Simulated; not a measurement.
# AgI: response to strain, part 2 of 2

AgI is deformed so: equal xx and yy strain of +1 %. What stress and forces result, by LAPW, PAW and all-electron datasets made for the crystal?

DFT PBE; a database cell (COD). «Crystal datasets» are all-electron PAW datasets made for this crystal. The steps go on from the part before.

**5. All-electron PAW on datasets made for the crystal**

File input.yaml:

```yaml
crystal:
  lattice:
    - [4.6258015966, 0.0, 0.0]
    - [-2.3129007983, 4.0060616955, 0.0]
    - [0.0, 0.0, 7.51]
  atoms:
    - { symbol: Ag, position: [0.3333333333, 0.6666666667, 0.0] }
    - { symbol: Ag, position: [0.6666666667, 0.3333333333, 0.5] }
    - { symbol: I, position: [0.3333333333, 0.6666666667, 0.375] }
    - { symbol: I, position: [0.6666666667, 0.3333333333, 0.875] }
kpoints:
  mp_grid: { grid: [8, 8, 4] }
scf:
  occupations: { method: fermi_dirac, width: 0.01 }
hamiltonian:
  xc: pbe
  pseudopotentials: { kind: all_electron, datasets: crystal }
output:
  forces: true
  stress: true
  eigenvalues: true
  efg: { contact_densities: true }
```

The run is started by

```bash
dft run input.yaml --threads 1 --pin off --max-ram 4096MiB --backend cpu --events-out ev --progress --plain --runs-dir out
```

Standard output:

```text
hamiltonian.pseudopotentials.datasets: crystal makes datasets for this crystal and solves the spheres of its atoms anew in each pass: cutoff 240.0 eV, the density's 960.0 eV; for an error of 0.50 meV an atom under PBE, 2.0 meV for the cell; an energy difference from a run of another recipe may be off by several times the error for the cell, under r2SCAN by more, where some 0.1 meV an atom stays at smaller errors; Ag in spheres of 1.376 Å, 11 of its electrons in bands, 8 on its site; I in spheres of 1.376 Å, 7 of its electrons in bands, 10 on its site; only band paths and densities of states list, in semicore columns, the levels of the semicore shells that are solved separately: 4s of Ag, 4p of Ag, 4d of I
Ag, I: output.efg is read without spin–orbit coupling, which moves field gradients at and beside such atoms by some per cent and up to a factor of two; PAW files take it under magnetization.noncollinear and magnetization.spin_orbit
Engine: dft
Pseudopotentials: kind: all_electron
Pseudopotential: Ag, paw, valence charge 19, recommended cutoff 240 eV (normal), Koelling and Harmon's equation, gaussian nucleus
Pseudopotential: I, paw, valence charge 17, recommended cutoff 240 eV (normal), Koelling and Harmon's equation, gaussian nucleus
Functional definition: PBE
  parameter kappa = 0.804
  parameter beta = 0.06672455060314922
  exchange = pbe_x(kappa = kappa, mu = beta*pi^2/3)
  correlation = pbe_c(beta = beta)
Crystal: 4 atoms, lattice volume = 139.170 Å³
Basis set: ecut = 240 eV, 1165 PW (Γ), exchange–correlation on 48×48×80 points (8 copies of the dense FFT grid, shifted against one another)
Bands: 22, of which v1, the nominal top of the filled ones, is band 18 counted from 1 (17 counted from 0)
Symmetry: 12 space group operations
Space group: P63mc (ITA 186), of the structure as read, at distance tolerance 5.2e-5 Å
k-points: 30 of 256 (time reversal used)
Non-local potential: Ag, projectors of the file, l = 0: 1, l = 1: 1, l = 2: 2
Non-local potential: I, projectors of the file, l = 0: 1, l = 1: 1
PAW form: soft (Blöchl's): semilocal exchange-correlation on the pseudo side does not see the compensation charge
PAW one-centre angular grid: Ag, 590 points (default); XC on its mesh's 1875 points in the sphere
PAW one-centre angular grid: I, 110 points (default); XC on its mesh's 1859 points in the sphere
Initial density: superposition of atomic densities (neutral atoms: chi_scale 0, normalization atom)
Initial wavefunctions: pseudopotential atomic-orbital guess
Functional: x = pbe(κ = 0.804, μ = 0.2195149727645171), c = pbe(β = 0.06672455060314922)
iter 1 solved again at ethr=2.27e-3 eV; its pass at ethr=1.00e-1 eV (dr2=8.16e-1 eV) is discarded
SCF iter   1: F=—  HF=-676597.618858 eV  |F-HF|=—  |Δ(HF+E_count)|=         —  Δρ=1.83e-2  dr2=6.89e-1  ethr=2.27e-3  ⟨swp⟩=5.4  Hψ=3819  notcnv=1
preconditioner: auto → Resta (q_TF=auto, 2.178 Å⁻¹)  ε∞=6.6  [insulator: Δε(μ)=1.218 eV  Ē_g=7.980 eV  σ=0.010 eV  W_gap=1.00  n_scr=22 (ndim 8)  ℏωp=18.9 eV  f_vac=0.052  D(μ)=0.00/eV (n_scr^D=0)  ε∞_Penn≈6.6]
SCF iter   2: F=—  HF=-676597.446142 eV  |F-HF|=—  |Δ(HF+E_count)|=   1.73e-1  Δρ=6.95e-3  dr2=9.08e-2  ethr=1.91e-3  ⟨swp⟩=3.0  Hψ=1433  notcnv=0  defer=1
SCF iter   3: F=—  HF=-676597.427021 eV  |F-HF|=—  |Δ(HF+E_count)|=   1.91e-2  Δρ=3.03e-3  dr2=1.43e-2  ethr=2.52e-4  ⟨swp⟩=3.6  Hψ=1801  notcnv=0  defer=9
SCF iter   4: F=—  HF=-676597.431322 eV  |F-HF|=—  |Δ(HF+E_count)|=   4.30e-3  Δρ=1.66e-3  dr2=3.74e-3  ethr=3.97e-5  ⟨swp⟩=3.6  Hψ=1932  notcnv=0  defer=8
SCF iter   5: F=—  HF=-676597.432261 eV  |F-HF|=—  |Δ(HF+E_count)|=   9.39e-4  Δρ=7.94e-4  dr2=1.04e-3  ethr=1.04e-5  ⟨swp⟩=2.4  Hψ=1532  notcnv=0  defer=5
iter 6 solved again at ethr=1.95e-7 eV; its pass at ethr=2.90e-6 eV (dr2=7.03e-5 eV) is discarded
SCF iter   6: F=—  HF=-676597.432587 eV  |F-HF|=—  |Δ(HF+E_count)|=   3.27e-4  Δρ=1.89e-4  dr2=7.10e-5  ethr=1.95e-7  ⟨swp⟩=2.6  Hψ=2876  notcnv=0  defer=2
SCF iter   7: F=—  HF=-676597.432658 eV  |F-HF|=—  |Δ(HF+E_count)|=   7.03e-5  Δρ=1.30e-4  dr2=2.72e-5  ethr=1.95e-7  ⟨swp⟩=3.1  Hψ=1329  notcnv=0  defer=3
SCF iter   8: F=—  HF=-676597.432696 eV  |F-HF|=—  |Δ(HF+E_count)|=   3.84e-5  Δρ=1.88e-5  dr2=7.99e-7  ethr=7.56e-8  ⟨swp⟩=3.1  Hψ=1635  notcnv=0  defer=4
SCF iter   9: F=—  HF=-676597.432698 eV  |F-HF|=—  |Δ(HF+E_count)|=   2.19e-6  Δρ=9.78e-6  dr2=2.17e-7  ethr=2.22e-9  ⟨swp⟩=3.0  Hψ=1582  notcnv=0
SCF iter  10: F=-676597.432699 eV  HF=-676597.432699 eV  |F-HF|=1.06e-8  |Δ(HF+E_count)|=   3.69e-7  Δρ=1.52e-6  dr2=5.37e-9  ethr=6.03e-10  ⟨swp⟩=3.0  Hψ=1688  notcnv=0
SCF 1 converged in 10 iterations: F = -676597.432700 eV  dr2 = 5.37e-9
  Residual-converged pass: ⟨swp⟩=3.4  Hψ=1713  notcnv=0  max |occ|·‖R‖ = 6.6e-6 eV (tolerance 6.7e-6 eV)  dr2=5.37e-9  dr2_onsite=1.61e-9  max |Δocc| = 0.0e0
SCF converged after 10 iterations
Free energy (F): -676597.432700 eV
Harris-Foulkes:  -676597.432700 eV  (|F-HF|=1.06e-8)
Internal energy: -676597.432700 eV  (E = F + TS)
E sigma→0 (E₀):  -676597.432700 eV
Past the cutoff: the bands carry plane waves up to 1.75 times it, of which those up to 1.5 times it add -0.000315 eV an atom, each by itself; the spheres take 0.000407 eV an atom off the energy for waves past 1.75 times it
By the cutoff:   a pressure is off by up to 0.006 GPa (1.2 times the spheres' own share and the shells' term, over an atom's volume, and 0.004 GPa: a bound that held against runs at twice the plane waves)
Past the cutoffs: a stress includes 0.0016 GPa for waves and charges beyond them, in addition to the slope of what the spheres take
In the spheres:  the bands' charges fall short by 6.0e-7 e at most (sound up to 1e-3), those of shells solved beside the bands by 1.8e-7 e (sound up to 5e-4)
Fermi energy:    8.542245 eV
--- Per-component energies (eV) ---
  The terms above E_closure are by the made datasets' own strengths, without shells solved beside the bands.
--- Forces (eV/Å), atoms counted from 1 ---
  atom   1  Ag     0.00000000     0.00000000    -0.03076553
  atom   2  Ag     0.00000000    -0.00000000    -0.03076553
  atom   3  I      0.00000000    -0.00000000     0.03076833
  atom   4  I      0.00000000     0.00000000     0.03076833
  max |Σ_I F_I| component: 5.61e-6 eV/Å
--- Stress (GPa, compression-positive) ---
        1.221857       0.000000       0.000000
        0.000000       1.221857       0.000000
        0.000000       0.000000       1.596986
  P = ⅓ Tr σ = 1.3469 GPa (13.469 kbar)
  It holds what live shells' own plane waves past their cutoff add
--- PAW observables at the nuclei: V_zz in 10²¹ V/m², potentials from the cell's mean, atoms counted from 1 ---
  atom   1  Ag V_zz =    -0.233895   η = 0.0000   by run symmetry: allowed
            electrostatic potential = -7473.631664 V   contact ρ = 948377.631841 e/Å³
  atom   2  Ag V_zz =    -0.233895   η = 0.0000   by run symmetry: allowed
            electrostatic potential = -7473.631664 V   contact ρ = 948377.631841 e/Å³
  atom   3  I  V_zz =    +0.235549   η = 0.0000   by run symmetry: allowed
            electrostatic potential = -8887.271600 V   contact ρ = 1603735.671546 e/Å³
  atom   4  I  V_zz =    +0.235549   η = 0.0000   by run symmetry: allowed
            electrostatic potential = -8887.271600 V   contact ρ = 1603735.671546 e/Å³
--- Band table (eV; the first three rows and the last of 30) ---
  k-point 0: bands = ["-4.8684", "-4.5820", "3.7454", "3.7562", "3.7562", "3.8152", "3.8966", "3.8966", "4.8110", "4.8110", "4.9030", "4.9030", "4.9980", "7.1442", "7.1442", "7.8027", "7.8509", "7.8509", "9.2266", "10.4760"]
  k-point 1: bands = ["-4.8281", "-4.6256", "3.7088", "3.7219", "3.7717", "3.7717", "3.8703", "3.8703", "4.8283", "4.8283", "4.8942", "4.8942", "5.3823", "7.1672", "7.2427", "7.2427", "7.7418", "7.7418", "9.8784", "10.5304"]
  k-point 2: bands = ["-4.7285", "-4.7285", "3.6641", "3.6641", "3.8158", "3.8158", "3.8158", "3.8158", "4.8654", "4.8654", "4.8654", "4.8654", "6.2128", "6.2128", "7.4869", "7.4869", "7.4869", "7.4869", "10.5076", "10.5076"]
  k-point 29: bands = ["-4.5231", "-4.5231", "3.6963", "3.6963", "3.9398", "3.9398", "4.1427", "4.1427", "4.8238", "4.8238", "5.0337", "5.0337", "5.1560", "5.1560", "6.0538", "6.0538", "6.7680", "6.7680", "11.7493", "11.7493"]
```

Wall time 25 s (1 thread of Arm Neoverse V1, shared host); peak memory 0.64 GiB.

Result: pressure 1.35 GPa; gap on the k mesh 1.38 eV; largest force 0.031 eV/Å; Vzz Ag1 -0.23 (η = 0.00), I3 0.24 (η = 0.00) (10²¹ V/m²).

**6. Side by side**

Stress (GPa, compression positive):

```
          method    xx    yy    zz    yz    xz    xy
            LAPW  1.22  1.22  1.60  0.00  0.00  0.00
             PAW  1.21  1.21  1.59  0.00  0.00  0.00
crystal datasets  1.22  1.22  1.60  0.00  0.00  0.00
```

Forces (eV/Å):

| atom | LAPW x | LAPW y | LAPW z | PAW x | PAW y | PAW z | crystal datasets x | crystal datasets y | crystal datasets z |
| --- | --- | --- | --- | --- | --- | --- | --- | --- | --- |
| Ag1 | 0.000 | 0.000 | -0.031 | 0.000 | 0.000 | -0.031 | 0.000 | 0.000 | -0.031 |
| Ag2 | 0.000 | 0.000 | -0.031 | 0.000 | 0.000 | -0.031 | 0.000 | 0.000 | -0.031 |
| I3 | 0.000 | 0.000 | 0.031 | 0.000 | 0.000 | 0.031 | 0.000 | 0.000 | 0.031 |
| I4 | 0.000 | 0.000 | 0.031 | 0.000 | 0.000 | 0.031 | 0.000 | 0.000 | 0.031 |

| method | pressure (GPa) | gap on the k mesh (eV) | largest force (eV/Å) | Vzz Ag1 (10²¹ V/m²) | Vzz I3 (10²¹ V/m²) | SCF cycles, all passes |
| --- | --- | --- | --- | --- | --- | --- |
| LAPW | 1.35 | 1.38 | 0.031 | – | – | 9 |
| PAW | 1.34 | 1.38 | 0.031 | -0.23 | 0.23 | 7 |
| crystal datasets | 1.35 | 1.38 | 0.031 | -0.23 | 0.24 | 10 |

**7. What came out**

This closing draws on all 2 parts.

```
                                 quantity                                           value
                                 pressure  LAPW 1.35, PAW 1.34, crystal datasets 1.35 GPa
largest shear or deviatoric stress (LAPW)                                        0.25 GPa
```

In words: The largest part of the stress beyond the pressure is 0.25 GPa in size, in the zz component; the atoms are carried along and not relaxed. No run of the undeformed cell stands beside it, so the pressure holds what the given cell had before the change. PAW: stress within 0.01 GPa of LAPW, forces within 1 meV/Å. Crystal datasets: stress within 0.01 GPa of LAPW, forces within 1 meV/Å. Spin-orbit coupling is left out, though the cell holds I; in elements this heavy it can shift bands and gaps by tenths of an eV.

These are semilocal Kohn-Sham gaps, which aren't the measured quantity. Such gaps usually fall short of the measured ones; spin-orbit coupling, left out here, narrows gaps with I, so the two errors partly cancel.
